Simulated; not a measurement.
Theory: DFT PBE, scalar-relativistic, plane waves, PAW. All cells share a 420 eV cutoff and Γ-centred k meshes spaced at most about 0.3 Å⁻¹ (about 0.25 or finer for metals, 2π included). No spin polarisation.

All energies are static (0 K, no zero-point motion).

Two relaxed structures of LiC:

1.

```xyz
4
Lattice="-1.8143 2.4152 2.6848 1.8143 -2.4152 2.6848 1.8143 2.4152 -2.6848" Properties=species:S:1:pos:R:3 pbc="T T T"
Li    0.0000    2.4152    1.2782
Li    1.8143    0.0000    1.4066
C     0.0000    0.6289    0.0000
C     0.0000    4.2015    0.0000
```

2.

```xyz
8
Lattice="6.1896 0.0000 0.0000 0.0000 2.5628 0.0000 0.0000 0.0000 4.2985" Properties=species:S:1:pos:R:3 pbc="T T T"
Li    1.0375    1.9221    3.8443
Li    2.0573    0.6407    1.6950
Li    4.1323    1.9221    2.6035
Li    5.1521    0.6407    0.4543
C     6.1216    0.6407    2.4805
C     3.1629    1.9221    0.3312
C     3.0267    0.6407    3.9673
C     0.0681    1.9221    1.8180
```

**Question.** Which is lower in energy, and by how much?

**Answer.** Cell 1 is lower, by 122 meV/atom. Cell 1 has space group Immm (No. 71), 11.8 Å³/atom and a gap of 3.31 eV on its mesh; cell 2 has the FeB type, space group Pnma (No. 62), 8.5 Å³/atom and no gap. Counting C atoms around Li (those within 1.25 times the shortest such distance or 1.15 times the sum of covalent radii), cell 1 has Li 6 and cell 2 has Li 7. Cell 1 holds C–C pairs (shortest 1.26 Å); cell 2 holds C–C chains (shortest 1.45 Å). The lower one is the more open, so pressure narrows the difference. Origin: cell 1, reached from a cell as deposited in COD, among other starts; cell 2, invented.

Kohn–Sham gaps at this level usually fall short of measured ones. Cells relaxed within their symmetry can be saddle points.
